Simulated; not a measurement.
## VRu: one input, then a changed one

The cell is COD entry 1527436, as deposited and not checked against the literature; nothing was relaxed. The listed cell was then made from it by scaling, straining or moving an atom.

First run: DFT, PBE, all-electron LAPW, scalar-relativistic.

Command: `dft run input.yaml --threads 1 --pin off --max-ram 3072MiB --backend cpu --events-out ev --progress --plain --runs-dir out` The run took 2.9 min on 1 thread of Arm Neoverse V1 (shared host), peak memory 0.95 GiB.

```yaml
crystal:
  lattice:
    - [2.9351248744, 0.0, 0.0]
    - [0.0, 2.9351248744, 0.0]
    - [0.0, 0.0, 3.0640323857]
  atoms:
    - { symbol: V, position: [0.5, 0.5, 0.5], spin: 1.5 }
    - { symbol: Ru, position: [0.0, 0.0, 0.0] }
magnetization:
  spin_polarized: true
kpoints:
  mp_grid: { grid: [12, 12, 12] }
scf:
  occupations: { method: fermi_dirac, width: 0.03 }
hamiltonian:
  xc: pbe
  pseudopotentials: { kind: all_electron, lapw: { basis_error: 0.001 } }
output:
  forces: true
  stress: true
  eigenvalues: true
```

Result: converged; pressure 7.55 GPa; moment 0.29 μB; 16 SCF iterations.

The input is then changed:

```diff
@@ -10,5 +10,5 @@
   spin_polarized: true
 kpoints:
-  mp_grid: { grid: [12, 12, 12] }
+  mp_grid: { grid: [4, 4, 4] }
 scf:
   occupations: { method: fermi_dirac, width: 0.03 }
```

(1) What does the second run give?

## Answers

(1) It converged; energy at zero smearing +20.0 meV/atom from the first run; pressure 7.05 GPa; moment 0.17 μB; 18 SCF iterations.
